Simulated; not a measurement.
# LaMg (Pm-3m): settings compared

The runs below take LaMg through relaxation of cell and atoms, with PBEsol, PBEsol+D3(BJ), PBEsol+D3(BJ)-ATM, PBEsol+D4.

Program: an electronic-structure code. These are calculated values, not measurements. Logs are shortened: lines on timing, memory, paths and dates and some standing lists are left out, and cuts for length are marked.

## Step 1: The crystal as given

The structure is cubic, space group Pm-3m (No. 221). The conventional cell has a = 3.965 Å, b = 3.965 Å, c = 3.965 Å, α = 90.00°, β = 90.00°, γ = 90.00°. La (site symmetry m-3m) is surrounded by 8 Mg at 3.43 Å. Around Mg (site symmetry m-3m) lie 8 La at 3.43 Å.

## Step 2: Relaxation of cell and atoms, PBEsol

input.yaml

```yaml
crystal:
  lattice:
    - [3.965, 0.0, 0.0]
    - [0.0, 3.965, 0.0]
    - [0.0, 0.0, 3.965]
  atoms:
    - { symbol: La, position: [0.5, 0.5, 0.5] }
    - { symbol: Mg, position: [0.0, 0.0, 0.0] }
hamiltonian:
  xc: pbesol
  pseudopotentials: { kind: paw }
kpoints:
  mp_grid: { grid: [7, 7, 7] }
scf:
  occupations: { method: fermi_dirac, width: 0.05 }
output:
  forces: true
  stress: true
  eigenvalues: true
relax:
  f_tol: 0.01
  max_steps: 40
  cell: { stress_tol: 0.05 }
```

Potentials or basis: built-in PAW.

The run is started by

```sh
dft run input.yaml --threads 2 --pin off --max-ram 5632MiB --backend cpu --events-out ev --progress --plain --runs-dir out
```

Standard output:

```text
Warning: RAYON_NUM_THREADS=2 ignored (pool sized by the plan → 2); use --threads N
Engine: dft, aarch64-unknown-linux-gnu
Pseudopotentials: kind: paw
Pseudopotential: La, paw, valence charge 11, recommended cutoff 420 eV (normal), La.paw
Pseudopotential: Mg, paw, valence charge 10, recommended cutoff 420 eV (normal), Mg.paw
Functional definition: PBEsol
  exchange = pbesol_x
  correlation = pbesol_c
Crystal: 2 atoms, lattice volume = 62.335 Å³
Basis set: ecut = 420 eV, 1213 PW (Γ), exchange–correlation on 54×54×54 points (8 copies of the dense FFT grid, shifted against one another)
Bands: 15, of which v1, the nominal top of the filled ones, is band 11 counted from 1 (10 counted from 0)
Symmetry: 48 space group operations
Space group: Pm-3m (ITA 221), of the structure as read, at distance tolerance 4.0e-5 Å
k-points: 20 of 343
Non-local potential: La, projectors of the file, l = 0: 3, l = 1: 2, l = 2: 2, l = 3: 3
Non-local potential: Mg, projectors of the file, l = 0: 3, l = 1: 2, l = 2: 1
PAW form: soft (Blöchl's): semilocal exchange-correlation on the pseudo side does not see the compensation charge
PAW frozen core: La, regenerated for the run's functional, and the local potential with it (the file was generated under x = pbe(κ = 0.804, μ = 0.2195149727645171), c = pbe(β = 0.06672455060314922))
PAW frozen core: Mg, regenerated for the run's functional, and the local potential with it (the file was generated under x = pbe(κ = 0.804, μ = 0.2195149727645171), c = pbe(β = 0.06672455060314922))
PAW one-centre angular grid: La, 590 points (default); XC on 64 Gauss nodes
PAW one-centre angular grid: Mg, 110 points (default); XC on 64 Gauss nodes
Initial density: superposition of atomic densities (neutral atoms: chi_scale 0, normalization atom), corrected by the library's trained network
Initial wavefunctions: pseudopotential atomic-orbital guess
Functional: x = pbesol(κ = 0.804, μ = 0.12345679012345678), c = pbesol(β = 0.046)
SCF iter   1: F=—  HF=-8073.495958 eV  |F-HF|=—  |Δ(HF+E_count)|=         —  Δρ=2.28e-3  dr2=1.50e-3  ethr=1.77e-3  ⟨swp⟩=3.9  Hψ=1315  notcnv=0
preconditioner: auto → Kerker (q_TF=auto, 2.276 Å⁻¹)  [metal: Δε(μ)=0.064 eV  Ē_g=2.759 eV  σ=0.050 eV  W_gap=0.30  n_scr=18 (ndim 8)  ℏωp=10.5 eV  f_vac=0.000  D(μ)=3.39/eV (n_scr^D=26)]
SCF iter   2: F=—  HF=-8073.495298 eV  |F-HF|=—  |Δ(HF+E_count)|=   6.60e-4  Δρ=1.13e-3  dr2=4.11e-4  ethr=7.15e-6  ⟨swp⟩=2.3  Hψ=788  notcnv=0
SCF iter   3: F=—  HF=-8073.495341 eV  |F-HF|=—  |Δ(HF+E_count)|=   4.30e-5  Δρ=2.73e-4  dr2=3.68e-5  ethr=1.96e-6  ⟨swp⟩=2.0  Hψ=571  notcnv=0
SCF iter   4: F=—  HF=-8073.495364 eV  |F-HF|=—  |Δ(HF+E_count)|=   2.31e-5  Δρ=4.37e-5  dr2=1.28e-6  ethr=1.75e-7  ⟨swp⟩=1.9  Hψ=334  notcnv=0
SCF iter   5: F=—  HF=-8073.495364 eV  |F-HF|=—  |Δ(HF+E_count)|=   1.37e-7  Δρ=1.24e-5  dr2=1.04e-7  ethr=6.11e-9  ⟨swp⟩=2.0  Hψ=339  notcnv=0
SCF iter   6: F=-8073.495364 eV  HF=-8073.495364 eV  |F-HF|=2.00e-9  |Δ(HF+E_count)|=   5.16e-9  Δρ=2.18e-6  dr2=4.55e-9  ethr=4.76e-10  ⟨swp⟩=4.4  Hψ=1048  notcnv=0
SCF 1 converged in 6 iterations: F = -8073.495364 eV  dr2 = 4.55e-9
relax step   1: F+E_penalty+E_count = -8073.49536387 eV  Δ(F+E_penalty+E_count) = +0.000e0 eV  max|allowed force component| = 2.252e-30 eV/Å  Δτ_max = 0.0000 Å  P = -1.245 GPa  Ω = 62.335 Å³  (6 SCF iters, dr2 threshold 1.00e-7 eV, accepted)
Crystal: 2 atoms, lattice volume = 60.450 Å³
Initial density: handed on by an earlier stage of this run
Initial wavefunctions: those handed on with the density
iter 1 solved again at ethr=2.66e-6 eV; its pass at ethr=3.10e-3 eV (dr2=5.59e-4 eV) is discarded
SCF iter   1: F=—  HF=-8073.504332 eV  |F-HF|=—  |Δ(HF+E_count)|=         —  Δρ=8.82e-4  dr2=5.57e-4  ethr=2.66e-6  ⟨swp⟩=2.0  Hψ=2509  notcnv=0
preconditioner: auto → Kerker (q_TF=auto, 2.288 Å⁻¹)  [metal: Δε(μ)=0.038 eV  Ē_g=2.860 eV  σ=0.050 eV  W_gap=0.18  n_scr=18 (ndim 8)  ℏωp=10.7 eV  f_vac=0.000  D(μ)=3.41/eV (n_scr^D=26)]
SCF iter   2: F=—  HF=-8073.504175 eV  |F-HF|=—  |Δ(HF+E_count)|=   1.58e-4  Δρ=5.02e-4  dr2=2.16e-4  ethr=2.65e-6  ⟨swp⟩=1.1  Hψ=302  notcnv=0
SCF iter   3: F=—  HF=-8073.504077 eV  |F-HF|=—  |Δ(HF+E_count)|=   9.75e-5  Δρ=9.50e-5  dr2=1.11e-5  ethr=1.03e-6  ⟨swp⟩=2.6  Hψ=415  notcnv=0
SCF iter   4: F=—  HF=-8073.504076 eV  |F-HF|=—  |Δ(HF+E_count)|=   1.10e-6  Δρ=1.95e-5  dr2=2.68e-7  ethr=5.27e-8  ⟨swp⟩=2.0  Hψ=361  notcnv=0
SCF iter   5: F=-8073.504076 eV  HF=-8073.504076 eV  |F-HF|=1.41e-8  |Δ(HF+E_count)|=   5.19e-8  Δρ=5.89e-6  dr2=1.92e-8  ethr=9.52e-10  ⟨swp⟩=6.9  Hψ=1559  notcnv=0
SCF 2 converged in 5 iterations: F = -8073.504076 eV  dr2 = 1.92e-8
relax step   2: F+E_penalty+E_count = -8073.50407596 eV  Δ(F+E_penalty+E_count) = -8.712e-3 eV  max|allowed force component| = 1.019e-30 eV/Å  Δτ_max = 0.0000 Å  P = -0.208 GPa  Ω = 60.450 Å³  energy of the carried Pulay correction = +2.782e-5 eV  (5 SCF iters, dr2 threshold 2.00e-7 eV, accepted)
Crystal: 2 atoms, lattice volume = 60.087 Å³
Basis set: ecut = 420 eV, 1189 PW (Γ), exchange–correlation on 54×54×54 points (8 copies of the dense FFT grid, shifted against one another)
iter 1 solved again at ethr=1.06e-7 eV; its pass at ethr=3.10e-3 eV (dr2=2.23e-5 eV) is discarded
SCF iter   1: F=—  HF=-8073.504317 eV  |F-HF|=—  |Δ(HF+E_count)|=         —  Δρ=1.78e-4  dr2=2.31e-5  ethr=1.06e-7  ⟨swp⟩=3.0  Hψ=2411  notcnv=0
preconditioner: auto → Kerker (q_TF=auto, 2.290 Å⁻¹)  [metal: Δε(μ)=0.038 eV  Ē_g=2.864 eV  σ=0.050 eV  W_gap=0.18  n_scr=18 (ndim 8)  ℏωp=10.7 eV  f_vac=0.000  D(μ)=3.38/eV (n_scr^D=26)]
SCF iter   2: F=—  HF=-8073.504311 eV  |F-HF|=—  |Δ(HF+E_count)|=   5.60e-6  Δρ=1.01e-4  dr2=8.90e-6  ethr=1.06e-7  ⟨swp⟩=1.1  Hψ=302  notcnv=0
SCF iter   3: F=—  HF=-8073.504307 eV  |F-HF|=—  |Δ(HF+E_count)|=   4.08e-6  Δρ=1.96e-5  dr2=4.66e-7  ethr=4.24e-8  ⟨swp⟩=2.8  Hψ=428  notcnv=0
SCF iter   4: F=-8073.504307 eV  HF=-8073.504307 eV  |F-HF|=5.22e-9  |Δ(HF+E_count)|=   1.46e-7  Δρ=4.56e-6  dr2=1.13e-8  ethr=5.13e-10  ⟨swp⟩=6.7  Hψ=1582  notcnv=0
SCF 3 converged in 4 iterations: F = -8073.504307 eV  dr2 = 1.13e-8
relax step   3: F+E_penalty+E_count = -8073.50430716 eV  Δ(F+E_penalty+E_count) = -2.312e-4 eV  max|allowed force component| = 5.276e-30 eV/Å  Δτ_max = 0.0000 Å  P = +0.010 GPa  Ω = 60.087 Å³  energy of the carried Pulay correction = +3.329e-5 eV  (4 SCF iters, dr2 threshold 1.08e-7 eV, accepted)
Initial wavefunctions: pseudopotential atomic-orbital guess (no wavefunctions were taken with the density)
iter 1 solved again at ethr=4.37e-8 eV; its pass at ethr=3.10e-3 eV (dr2=9.18e-6 eV) is discarded
SCF iter   1: F=—  HF=-8073.504273 eV  |F-HF|=—  |Δ(HF+E_count)|=         —  Δρ=8.39e-6  dr2=1.51e-8  ethr=4.37e-8  ⟨swp⟩=4.0  Hψ=2372  notcnv=0
preconditioner: auto → Kerker (q_TF=auto, 2.290 Å⁻¹)  [metal: Δε(μ)=0.039 eV  Ē_g=2.862 eV  σ=0.050 eV  W_gap=0.19  n_scr=18 (ndim 8)  ℏωp=10.7 eV  f_vac=0.000  D(μ)=3.38/eV (n_scr^D=26)]
SCF iter   2: F=—  HF=-8073.504275 eV  |F-HF|=—  |Δ(HF+E_count)|=   1.68e-6  Δρ=4.48e-6  dr2=6.90e-9  ethr=7.19e-11  ⟨swp⟩=2.5  Hψ=532  notcnv=0
SCF iter   3: F=—  HF=-8073.504275 eV  |F-HF|=—  |Δ(HF+E_count)|=   2.12e-9  Δρ=9.36e-7  dr2=7.95e-10  ethr=3.29e-11  ⟨swp⟩=2.6  Hψ=502  notcnv=0
SCF iter   4: F=—  HF=-8073.504275 eV  |F-HF|=—  |Δ(HF+E_count)|=  2.74e-10  Δρ=2.89e-7  dr2=2.23e-11  ethr=3.79e-12  ⟨swp⟩=2.0  Hψ=489  notcnv=0
SCF iter   5: F=-8073.504275 eV  HF=-8073.504275 eV  |F-HF|=3.64e-12  |Δ(HF+E_count)|=  1.36e-11  Δρ=7.45e-8  dr2=1.35e-12  ethr=1.00e-12  ⟨swp⟩=5.5  Hψ=1250  notcnv=0
SCF 4 converged in 5 iterations: F = -8073.504275 eV  dr2 = 1.35e-12
relax step   4: F+E_penalty+E_count = -8073.50427486 eV  Δ(F+E_penalty+E_count) = +3.230e-5 eV  max|allowed force component| = 5.839e-30 eV/Å  Δτ_max = 0.0000 Å  P = +0.010 GPa  Ω = 60.087 Å³  stress off target by 9.76e-3 GPa  SCF on the basis re-selected at this cell (its energy is not comparable with the rows above)  (5 SCF iters)
basis re-selected at this cell: Δ(F+E_penalty+E_count) = +3.230e-5 eV, ΔP = +0.000 GPa vs the last step (what re-selecting the basis moved, of the pressure what is left beyond the Pulay correction that the steps carried, after the strain that the cell walked since its last selection, with what the two solves' SCF thresholds leave and, on support functions, any second-order correction that the steps lacked; it is no measure of the basis error at this ecutwfc). This SCF's stress stands 9.76e-3 GPa from its target on what of the cell is left free (relax.cell.stress_tol is 5.00e-2 GPa) and its largest allowed force component is 5.84e-30 eV/Å (relax.f_tol is 1.00e-2 eV/Å): within both
SCF converged after 5 iterations
Free energy (F): -8073.504275 eV
Harris-Foulkes:  -8073.504275 eV  (|F-HF|=3.64e-12)
Internal energy: -8073.478699 eV  (E = F + TS)
E sigma→0 (E₀):  -8073.491487 eV
Entropy (-TS):   -0.025576 eV (-12.788 meV/atom)
Fermi energy:    8.697009 eV
--- Per-component energies (eV) ---
  E_band       = -390.941622
  E_kinetic    = 267.095962
  E_local      = -1985.855383  (includes V_loc(G=0)·N_el)
  E_nonlocal   = 192.870163
  E_hartree    = 704.647731
  E_xc         = -166.149771
  E_vxc        = -183.262334  (∫ρ·V_xc dr)
  E_paw        = -5609.370232  (= ΣΔE_a)
  E_vpaw       = -91.085515  (= ΣTr[D̂ρ^β])
  E_aug_tail   = -0.000002  (compensation charges beyond the density's cutoff)
  E_ewald      = -1476.945539
  E_core_change = 0.228372  (= ΣΔE_core)
  E_smearing   = -0.025576  (= −TS)
  E_closure    = 0.000000  (closes the sum)
  Σ components = -8073.504275   (vs F -8073.504275, Δ=0.00e0)
--- Forces (eV/Å), atoms counted from 1 ---
  atom   1  La     0.00000000     0.00000000    -0.00000000
  atom   2  Mg     0.00000000     0.00000000     0.00000000
  max |Σ_I F_I| component: 1.15e-29 eV/Å
--- Stress (GPa, compression-positive) ---
        0.009759      -0.000000       0.000000
       -0.000000       0.009759       0.000000
        0.000000       0.000000       0.009759
  P = ⅓ Tr σ = 0.0098 GPa (0.098 kbar)
--- Band table (eV; the first three rows and the last of 20) ---
  k-point 0: bands = ["-66.3440", "-33.2883", "-33.2883", "-33.2883", "-24.0753", "-7.5159", "-7.5159", "-7.5159", "3.8925", "8.1176", "8.1176", "10.4007", "10.4007", "10.4007", "10.4730"]
  k-point 1: bands = ["-66.3440", "-33.2886", "-33.2883", "-33.2883", "-24.0676", "-7.6287", "-7.5059", "-7.5059", "4.1802", "8.2313", "8.2631", "10.2896", "10.3845", "10.3845", "10.4339"]
  k-point 2: bands = ["-66.3440", "-33.2892", "-33.2882", "-33.2882", "-24.0503", "-7.8703", "-7.4834", "-7.4834", "4.9414", "8.1502", "8.5327", "10.1993", "10.2872", "10.2872", "10.3102"]
  k-point 19: bands = ["-66.3439", "-33.2894", "-33.2894", "-33.2894", "-23.9631", "-7.8968", "-7.8925", "-7.8925", "6.9163", "7.2899", "7.2899", "9.4423", "10.4602", "10.4627", "10.4627"]
--- Relaxed structure (3 steps of the walk, 3 accepted, 1 SCFs on fresh bases) ---
  F+E_penalty+E_count = -8073.50427486 eV   max|allowed force component| = 5.839e-30 eV/Å   (the final SCF, on the basis selected at the relaxed cell)
  cell:  # Å, volume = 60.0868 Å³
    - [3.9167536981017492, -3.5308715647099323e-34, 6.419766481290786e-35]
    - [1.6049416203226964e-34, 3.9167536981017492, 8.024708101613482e-36]
    - [1.2839532962581572e-34, 8.024708101613482e-36, 3.9167536981017492]
  atoms:
    - { symbol: La, position: [0.49999999999999994, 0.49999999999999994, 0.49999999999999994] }
    - { symbol: Mg, position: [1.3805352146957924e-48, -1.5179145211123178e-36, 6.071658084449961e-36] }
```

Run time: 3.9 s. Hardware: 2 threads of Arm Neoverse V1, shared host; peak memory 0.33 GiB.

Results:

* Free energy: -8073.5043 eV
* Relaxed volume: 30.04 Å³/atom
* Relaxed cell: a = 3.917 Å, b = 3.917 Å, c = 3.917 Å, α = 90.00°, β = 90.00°, γ = 90.00°
* Space group after relaxing (to 0.05 Å): Pm-3m (No. 221)
* Energy gained by relaxing: 4.5 meV/atom
* Ionic steps: 4
* Pressure after relaxing: 0.0 GPa
* Band gap on the k mesh: none (metal or under the smearing width)

Step by step:
```tsv
step	energy change (eV)	largest force (eV/Å)	volume (Å³)
1	0.0000	0.0000	62.33
2	-0.0087	0.0000	60.45
3	-0.0089	0.0000	60.09
4	-0.0089	0.0000	60.09
```

Final structure:
```
CELL_PARAMETERS angstrom
3.91675 0.00000 0.00000
0.00000 3.91675 0.00000
0.00000 0.00000 3.91675
ATOMIC_POSITIONS crystal
La 0.50000 0.50000 0.50000
Mg 0.00000 0.00000 0.00000
```

Levels at points of the mesh, in eV from the Fermi level:
| k point | band 8 | band 9 | band 10 | band 11 | band 12 | band 13 | band 14 | band 15 |
| --- | --- | --- | --- | --- | --- | --- | --- | --- |
| (0.00, 0.00, 0.00) | -16.21 | -4.80 | -0.58 | -0.58 | 1.70 | 1.70 | 1.70 | 1.78 |

Caveat: the plane-wave basis is chosen anew once the cell has moved, so the energies of steps on either side of that aren't comparable; the PAW data sets come from PBE, with cores solved anew for the run's functional, which leaves a small shift of forces and pressure.

## Step 3: Relaxation of cell and atoms, PBEsol+D3(BJ)

input.yaml, as its differences from that of step 2:

```diff
@@ -11,2 +11,3 @@
   pseudopotentials: { kind: paw }
+  dispersion: d3bj
 kpoints:
@@ -19,2 +20,6 @@
   eigenvalues: true
+  write_density: true
+  write_potential: true
+  elf: true
+  volumetric_format: npy
 relax:
```

Potentials or basis: built-in PAW.

The run is started by

```sh
dft run input.yaml --threads 2 --pin off --max-ram 5632MiB --backend cpu --events-out ev --progress --plain --runs-dir out
```

It took 5.2 s on 2 threads of Arm Neoverse V1, shared host; peak memory 0.33 GiB.

It converged, with:

```yaml
Free_energy: -8074.2945 eV
Relaxed_volume: 28.30 Å³/atom
Relaxed_cell: a = 3.839 Å, b = 3.839 Å, c = 3.839 Å, α = 90.00°, β = 90.00°, γ = 90.00°
Space_group_after_relaxing_to_0.05_Å: Pm-3m (No. 221)
Energy_gained_by_relaxing: 31.2 meV/atom
Ionic_steps: 5
Pressure_after_relaxing: 0.0 GPa
Band_gap_on_the_k_mesh: none (metal or under the smearing width)
```

Step by step:
```tsv
step	energy change (eV)	largest force (eV/Å)	volume (Å³)
1	0.0000	0.0000	62.33
2	-0.0607	0.0000	57.51
3	-0.0625	0.0000	56.47
4	-0.0625	0.0000	56.59
5	-0.0624	0.0000	56.59
```

Final structure:
```cif
data_structure
_symmetry_space_group_name_H-M 'P 1'
_symmetry_Int_Tables_number 1
_cell_length_a 3.8393
_cell_length_b 3.8393
_cell_length_c 3.8393
_cell_angle_alpha 90.000
_cell_angle_beta 90.000
_cell_angle_gamma 90.000
_cell_volume 56.59
loop_
_atom_site_label
_atom_site_type_symbol
_atom_site_fract_x
_atom_site_fract_y
_atom_site_fract_z
_atom_site_occupancy
La1 La 0.50000 0.50000 0.50000 1
Mg1 Mg 0.00000 0.00000 0.00000 1
```

Levels at points of the mesh, in eV from the Fermi level:
```csv
k point,band 9,band 10,band 11,band 12,band 13,band 14
"(0.00, 0.00, 0.00)",-4.88,-0.66,-0.66,1.86,1.86,1.86
```

Caveat: the plane-wave basis is chosen anew once the cell has moved, so the energies of steps on either side of that aren't comparable; pairwise dispersion overbinds metals, which lowers pressure and volume; the PAW data sets come from PBE, with cores solved anew for the run's functional, which leaves a small shift of forces and pressure.

## Step 4: Relaxation of cell and atoms, PBEsol+D3(BJ)-ATM

input.yaml, as its differences from that of step 3:

```diff
@@ -11,3 +11,3 @@
   pseudopotentials: { kind: paw }
-  dispersion: d3bj
+  dispersion: d3bjatm
 kpoints:
@@ -20,6 +20,2 @@
   eigenvalues: true
-  write_density: true
-  write_potential: true
-  elf: true
-  volumetric_format: npy
 relax:
```

The run is started by

```sh
dft run input.yaml --threads 2 --pin off --max-ram 5632MiB --backend cpu --events-out ev --progress --plain --runs-dir out
```

Wall time 4.7 s (2 threads of Arm Neoverse V1, shared host); peak memory 0.33 GiB.

It converged, with:

* Free energy: -8074.2499 eV
* Relaxed volume: 28.47 Å³/atom
* Relaxed cell: a = 3.847 Å, b = 3.847 Å, c = 3.847 Å, α = 90.00°, β = 90.00°, γ = 90.00°
* Space group after relaxing (to 0.05 Å): Pm-3m (No. 221)
* Energy gained by relaxing: 27.5 meV/atom
* Ionic steps: 5
* Pressure after relaxing: 0.0 GPa
* Band gap on the k mesh: none (metal or under the smearing width)

The path:
| step | energy change (eV) | largest force (eV/Å) | volume (Å³) |
| --- | --- | --- | --- |
| 1 | 0.0000 | 0.0000 | 62.33 |
| 2 | -0.0535 | 0.0000 | 57.78 |
| 3 | -0.0550 | 0.0000 | 56.84 |
| 4 | -0.0550 | 0.0000 | 56.95 |
| 5 | -0.0549 | 0.0000 | 56.95 |

Final structure:
```yaml
crystal:
  lattice:
    - [3.84731, 0.00000, 0.00000]
    - [0.00000, 3.84731, 0.00000]
    - [0.00000, 0.00000, 3.84731]
  atoms:
    - { symbol: La, position: [0.50000, 0.50000, 0.50000] }
    - { symbol: Mg, position: [0.00000, 0.00000, 0.00000] }
```

Levels at points of the mesh, in eV from the Fermi level:
| k point | band 9 | band 10 | band 11 | band 12 | band 13 | band 14 |
| --- | --- | --- | --- | --- | --- | --- |
| (0.00, 0.00, 0.00) | -4.87 | -0.66 | -0.66 | 1.84 | 1.84 | 1.84 |

Caveat: the plane-wave basis is chosen anew once the cell has moved, so the energies of steps on either side of that aren't comparable; pairwise dispersion overbinds metals, which lowers pressure and volume; the PAW data sets come from PBE, with cores solved anew for the run's functional, which leaves a small shift of forces and pressure. The run has no spin-orbit coupling, so splittings on La are missing.

## Step 5: Relaxation of cell and atoms, PBEsol+D4

input.yaml, as its differences from that of step 4:

```diff
@@ -11,3 +11,3 @@
   pseudopotentials: { kind: paw }
-  dispersion: d3bjatm
+  dispersion: d4
 kpoints:
```

The run is started by

```sh
dft run input.yaml --threads 2 --pin off --max-ram 5632MiB --backend cpu --events-out ev --progress --plain --runs-dir out
```

Run time: 4.4 s. Hardware: 2 threads of Arm Neoverse V1, shared host; peak memory 0.33 GiB.

The run converged. Its results:

| Item | Value |
| --- | --- |
| Free energy | -8073.7740 eV |
| Relaxed volume | 29.44 Å³/atom |
| Relaxed cell | a = 3.890 Å, b = 3.890 Å, c = 3.890 Å, α = 90.00°, β = 90.00°, γ = 90.00° |
| Space group after relaxing (to 0.05 Å) | Pm-3m (No. 221) |
| Energy gained by relaxing | 10.7 meV/atom |
| Ionic steps | 4 |
| Pressure after relaxing | 0.0 GPa |
| Band gap on the k mesh | none (metal or under the smearing width) |

The path:
| step | energy change (eV) | largest force (eV/Å) | volume (Å³) |
| --- | --- | --- | --- |
| 1 | 0.0000 | 0.0000 | 62.33 |
| 2 | -0.0208 | 0.0000 | 59.45 |
| 3 | -0.0214 | 0.0000 | 58.88 |
| 4 | -0.0214 | 0.0000 | 58.88 |

Final structure:
```
CELL_PARAMETERS angstrom
3.89026 0.00000 0.00000
0.00000 3.89026 0.00000
0.00000 0.00000 3.89026
ATOMIC_POSITIONS crystal
La 0.50000 0.50000 0.50000
Mg 0.00000 0.00000 0.00000
```

Levels at points of the mesh, in eV from the Fermi level:
| k point | band 9 | band 10 | band 11 | band 12 | band 13 | band 14 |
| --- | --- | --- | --- | --- | --- | --- |
| (0.00, 0.00, 0.00) | -4.83 | -0.61 | -0.61 | 1.76 | 1.76 | 1.76 |

Caveat: the plane-wave basis is chosen anew once the cell has moved, so the energies of steps on either side of that aren't comparable; pairwise dispersion overbinds metals, which lowers pressure and volume; the PAW data sets come from PBE, with cores solved anew for the run's functional, which leaves a small shift of forces and pressure.

## Step 6: Overview

| level | gap on the mesh (eV) | pressure (GPa) | relaxed volume (Å³/atom) |
| --- | --- | --- | --- |
| PBEsol | none | 0.0 | 30.04 |
| PBEsol+D3(BJ) | none | 0.0 | 28.30 |
| PBEsol+D3(BJ)-ATM | none | 0.0 | 28.47 |
| PBEsol+D4 | none | 0.0 | 29.44 |

Alike in all rows: task relaxation of cell and atoms; potentials or basis built-in PAW; no spin polarisation; cell relaxed; k mesh 7 × 7 × 7; cutoff (eV) 420; smearing fermi-dirac 0.05 eV.

Caveats: the plane-wave basis is chosen anew once the cell has moved, so the energies of steps on either side of that aren't comparable; the PAW data sets come from PBE, with cores solved anew for the run's functional, which leaves a small shift of forces and pressure; pairwise dispersion overbinds metals, which lowers pressure and volume (some runs).

Total energies depend on the potentials used, so only differences within one code and one set of settings carry meaning.
